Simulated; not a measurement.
# Two states of KCrO2

```
K O Cr
1.0
     1.54193    0.89024    6.04170
    -1.54193    0.89024    6.04170
     0.00000   -3.56096   12.08340
K O Cr
2 4 2
Direct
  0.00000 0.00000 0.00000
  0.00000 0.00000 0.50000
  0.22410 0.22410 0.11205
  0.22410 0.22410 0.61205
  0.77590 0.77590 0.38795
  0.77590 0.77590 0.88795
  0.50000 0.50000 0.25000
  0.50000 0.50000 0.75000
```

The numbers come from plane-wave PAW DFT: r2SCAN, with U = 4.81 eV and J = 0.71 eV on Cr d (atomic projectors), 500 eV, 7×7×4 Γ-centred k points, fermi-dirac occupations (width 0.0424 eV). Nothing was relaxed.

State A: Cr7 up, Cr8 down (collinear spin). State B: Cr7 down, Cr8 down (collinear spin).

Question: Compare the two self-consistent states.

Answer: State B is lower by 1.6 meV an atom at zero smearing.

```csv
state,free energy (meV/atom),largest moment in a small sphere (μB),net moment (μB/cell),gap on mesh (eV),pressure (GPa),largest force (eV/Å)
A,1.6,2.52,0.00,3.85,-1.8,0.09
B,0.0,2.55,6.00,3.54,-1.6,0.14
```

Origin: a database entry at a rescaled volume. Caveats: an odd or shifted mesh can miss the band edges, so this level's true gap may be smaller.

Of two timed runs behind this (inputs of 8 atoms), the shorter took 91 s of wall time and the longer 2.7 min, on one thread (processor not recorded). The program was a development build.
